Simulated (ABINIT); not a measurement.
TmP:

```
Tm P
1.0
     0.00000    2.78784    2.78784
     2.78784    0.00000    2.78784
     2.78784    2.78784    0.00000
Tm P
1 1
Direct
  0.00000 0.00000 0.00000
  0.50000 0.50000 0.50000
```

The cell comes from a database or a generator and needn't be the stable form of this composition.

Alike in all runs: program ABINIT 10.8.3 (patched build); functional PBE; potentials or basis JTH PAW PBE v2.0; cutoff 544 eV; k mesh 8 × 8 × 8; occupations fermi-dirac, width 0.05 eV.

Starts and where they ended:

| start | free energy over the lowest (meV/atom) | net moment (μB) | site or absolute moments (μB) | gap |
| --- | --- | --- | --- | --- |
| collinear spin, ferromagnetic start of up to 2 μB (run 3 of the same settings) | 173.7 | 0.04 | Tm +0.02; P +0.01 | none (metal or under the smearing width) |
| collinear spin, ferromagnetic start of up to 2 μB (run 1 of the same settings) | 0.0 | 1.66 | Tm +1.60; P +0.01 | none (metal or under the smearing width) |
| collinear spin, ferromagnetic start of up to 5 μB | 0.0 | 1.66 | Tm +1.60; P +0.01 | none (metal or under the smearing width) |

The spin-polarised runs without a constraint all converged, yet they end up to 174 meV/atom apart: a converged run can sit in a state that isn't the lowest. A still lower state may exist.

Caveats: the magnetic or orbital state may not be the lowest; spin-orbit coupling is left out, which moves the levels of the heavy elements; without U or exact exchange the f levels are misplaced, which can close gaps and shift moments and volumes; the moment fell far below its start of 5 μB, so a state of higher moment may lie lower in energy (some runs).

Timing: 3 timed runs behind this (PBE single point; inputs of 2 atoms) needed 3 to 4.6 min of wall time each, on one thread of Intel Xeon 6975P-C (Granite Rapids). Launch command of the longest: `abinit run.abi > log 2>&1`. The hosts were shared with other jobs.
